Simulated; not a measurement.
# Ca2TiSi2SnO10, one structure, two calculations

Cell: a computed structure from the Materials Project (it need not be an observed phase).

```xyz
16
Lattice="5.5641 0.0000 0.0000 -1.5038 5.3631 0.0000 -1.7755 -2.3233 6.6045" Properties=species:S:1:pos:R:3 pbc="T T T"
Ca   -1.6395    2.7394    4.9881
Ca    3.9243    0.3005    1.6164
Ti    2.0301    2.6816    0.0000
Si   -0.6824    3.7957    1.6279
Si    2.9672   -0.7559    4.9766
Sn    1.1424    1.5199    3.3022
O     0.4372   -0.3591    2.6851
O    -1.3230   -0.7727    6.0289
O     1.8476    3.3990    3.9194
O     3.6078    3.8126    0.5756
O     2.1501    1.7021    1.5907
O     0.1347    1.3377    5.0138
O     1.5521   -1.0250    5.8006
O    -0.6169    2.3811    2.4882
O     0.7327    4.0648    0.8039
O     2.9017    0.6588    4.1163
```

Atom numbers follow the list; atoms alike are taken as one site, whose name carries the number of the first.

First run. Level of theory: DFT, PBE, plane waves and PAW, scalar-relativistic, 420 eV cutoff, Γ-centred 5×5×4 k-points, Fermi–Dirac smearing 0.02 eV.

| site | atom | V_zz (10²¹ V/m²) | η |
| --- | --- | --- | --- |
| Ca | 1 | 5.46 | 0.73 |
| Ti | 3 | -10.15 | 0.31 |
| Si | 4 | -0.80 | 0.74 |
| Sn | 6 | -14.06 | 0.14 |
| O7 | 7 | 7.59 | 0.30 |
| O8 | 8 | 5.64 | 0.31 |
| O11 | 11 | 7.01 | 0.21 |
| O13 | 13 | 5.50 | 0.18 |
| O14 | 14 | 6.50 | 0.46 |

Second run. The same atoms and settings, except that the functional is r2SCAN and the cutoff is 500 eV.

Task: Given the first result, estimate the second.

Result: 

```tsv
site	atom	V_zz	η	change of V_zz
Ca	1	5.65	0.72	+0.19
Ti	3	-10.19	0.30	-0.04
Si	4	-0.81	0.74	-0.01
Sn	6	-14.18	0.14	-0.12
O7	7	7.47	0.31	-0.12
O8	8	5.67	0.27	+0.03
O11	11	6.92	0.22	-0.09
O13	13	5.53	0.18	+0.03
O14	14	6.44	0.44	-0.06
```

The largest change of V_zz is on Ca, from 5.46 to 5.65. In per cent, |V_zz| changes by +3 on Ca, 0 on Ti, +1 on Si, +1 on Sn, -2 to +1 on O (all sites that start above 0.5). Isomer shifts (Sn against SnO₂, from the density at the nucleus and a line fitted to measured compounds for each functional; the lines scatter by about 0.1 mm/s, so smaller changes between functionals mean little): Sn -0.01 → 0.00 mm/s.

Without spin–orbit coupling (the program notes it for Sn) the gradients can shift by some per cent, and by up to a factor of two, as the program warns.
For the second run: At this cell the r2SCAN pressure is -6 GPa, so with r2SCAN the cell would shrink if it were relaxed. The entry's cell may itself be off. The largest force is 0.4 eV/Å, so the atoms aren't at the calculated equilibrium and relaxing them would move these values. With these PAW files V_zz is typically within 2 to 3 % of all-electron values, but misses above 10 % occur on Sn.

Run times: of two timed runs behind this (inputs of 16 atoms), the shorter took 44 s of wall time and the longer 89 s, on one thread of Intel Xeon Platinum 8488C (Sapphire Rapids). Launch command: `dft run input.yaml --threads 1 --pin off --max-ram 2560MiB --backend cpu --events-out ev --progress --plain --runs-dir out`. The hosts were shared, and the program was a development build.
